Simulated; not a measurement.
# Density of states of TlCrS2

```cif
data_structure
_symmetry_space_group_name_H-M 'R3m:H'
_symmetry_Int_Tables_number 160
_cell_length_a 3.5380
_cell_length_b 3.5380
_cell_length_c 21.9200
_cell_angle_alpha 90.000
_cell_angle_beta 90.000
_cell_angle_gamma 120.000
_cell_volume 237.62
loop_
_atom_site_label
_atom_site_type_symbol
_atom_site_symmetry_multiplicity
_atom_site_Wyckoff_symbol
_atom_site_fract_x
_atom_site_fract_y
_atom_site_fract_z
_atom_site_occupancy
Cr1 Cr 3 a 0.00000 0.00000 0.00000 1
Tl1 Tl 3 a 0.66667 0.33333 0.16663 1
S1 S 3 a 0.33333 0.66667 0.27667 1
S2 S 3 a 0.33333 0.66667 0.05667 1
```

The runs use the primitive cell with vectors (1.769, 1.021, 7.307), (-1.769, 1.021, 7.307), (0.000, -2.043, 7.307) Å, to which the k mesh refers.

The structure is trigonal, space group R3m (No. 160). The conventional cell has a = 3.538 Å, b = 3.538 Å, c = 21.920 Å, α = 90.00°, β = 90.00°, γ = 120.00°. Around Cr (site symmetry 3m) lie 6 S at 2.39 Å. Tl (site symmetry 3m) is surrounded by 6 S at 3.16 Å and 6 Tl at 3.54 Å. S (site symmetry 3m) is surrounded by 3 Cr at 2.39 Å. Around S (site symmetry 3m) lie 3 Cr at 2.39 Å.

The cell is COD entry 1530653, as deposited and not checked against the literature; nothing was relaxed.

The magnetic state is the one reached from the start moments; no search over orders was made, so it needn't be the ground state.

Spin–orbit coupling is left out, though it moves levels of the heavy atoms by tenths of an eV or more.

All numbers below come from DFT, PBE, all-electron LAPW, scalar-relativistic.

Sampling and basis: a Γ-centred 12×12×12 k mesh, Fermi–Dirac smearing of 0.05 eV, basis error target 1 meV/atom, spin-polarised from start moments Cr1 3 μB, ending with a cell moment of 2.98 μB.

States per eV and cell, averaged over 0.4 eV, from -12.6 to 6.8 eV, with energies (bin centres) from the Fermi level; empty bins are left out. The partial columns, the largest 4 alone, are projections on Löwdin-orthogonalised atomic shells (those that the program's projection atoms carry: the occupied ones and, for some elements, an empty d or f shell; other empty shells have no column), summed over atoms of an element and both spins. Weights on diffuse s and p shells depend on that basis and aren't pure angular character.

```
E (eV)  spin-up  spin-down  S 3p  Tl 5d  Cr 3d  Tl 6p
 -12.5     1.87       1.81  0.02   0.41   0.28   0.17
 -12.1     0.37       0.26  0.00   0.61   0.00   0.00
 -11.7     7.82       7.65  0.06  15.06   0.02   0.05
 -11.3     4.31       4.59  0.05   8.37   0.04   0.01
  -8.5     0.02       0.01  0.01   0.00   0.00   0.00
  -8.1     0.13       0.11  0.06   0.00   0.01   0.02
  -7.7     0.28       0.25  0.11   0.01   0.02   0.07
  -7.3     0.36       0.35  0.14   0.01   0.03   0.12
  -6.9     0.41       0.38  0.20   0.01   0.04   0.13
  -6.5     0.73       0.55  0.48   0.01   0.08   0.13
  -6.1     0.54       0.66  0.52   0.01   0.07   0.06
  -5.7     0.43       0.26  0.37   0.00   0.07   0.03
  -5.3     1.32       0.58  1.25   0.01   0.25   0.13
  -4.9     1.43       1.32  1.89   0.01   0.38   0.20
  -4.5     1.08       1.51  1.73   0.01   0.35   0.19
  -4.1     1.53       0.94  1.47   0.01   0.55   0.11
  -3.7     2.51       1.03  2.07   0.01   1.04   0.13
  -3.3     1.31       2.71  2.55   0.01   0.98   0.19
  -2.9     1.98       1.54  2.20   0.01   0.83   0.15
  -2.5     1.57       1.83  2.21   0.01   0.67   0.14
  -2.1     0.90       1.64  1.66   0.01   0.50   0.09
  -1.7     0.76       0.81  1.03   0.00   0.38   0.05
  -1.3     2.68       0.62  1.01   0.00   2.05   0.07
  -0.9     3.07       0.27  0.86   0.00   2.26   0.09
  -0.5     1.50       0.10  0.65   0.00   0.82   0.04
  -0.1     0.50       0.04  0.27   0.00   0.19   0.03
   0.3     0.79       0.74  0.19   0.00   0.37   0.80
   0.7     0.52       0.55  0.12   0.00   0.39   0.41
   1.1     0.97       1.89  0.35   0.00   1.84   0.38
   1.5     1.65       1.52  0.67   0.00   1.78   0.43
   1.9     1.74       3.65  1.00   0.00   3.60   0.46
   2.3     0.84       1.57  0.50   0.00   1.33   0.38
   2.7     0.32       2.42  0.57   0.00   1.36   0.54
   3.1     0.31       1.80  0.53   0.00   0.93   0.43
   3.5     0.64       0.50  0.19   0.00   0.19   0.57
   3.9     0.73       0.82  0.22   0.00   0.15   0.89
   4.3     1.07       0.86  0.31   0.00   0.12   1.16
   4.7     1.17       1.13  0.42   0.00   0.18   1.36
   5.1     0.63       1.08  0.24   0.00   0.12   1.00
   5.5     0.54       0.60  0.08   0.00   0.04   0.57
   5.9     0.86       0.37  0.07   0.00   0.02   0.41
   6.3     0.91       0.76  0.07   0.00   0.02   0.32
   6.7     1.20       0.80  0.09   0.00   0.03   0.32
```

Q: Where is the centre of the filled Tl 5d states between -14 eV and the top of the filled states?

A: -11.58 eV from the Fermi level.

Cost: the run behind this (4 atoms in its input) took 12 min of wall time on one thread (processor not recorded). The program was a development build.
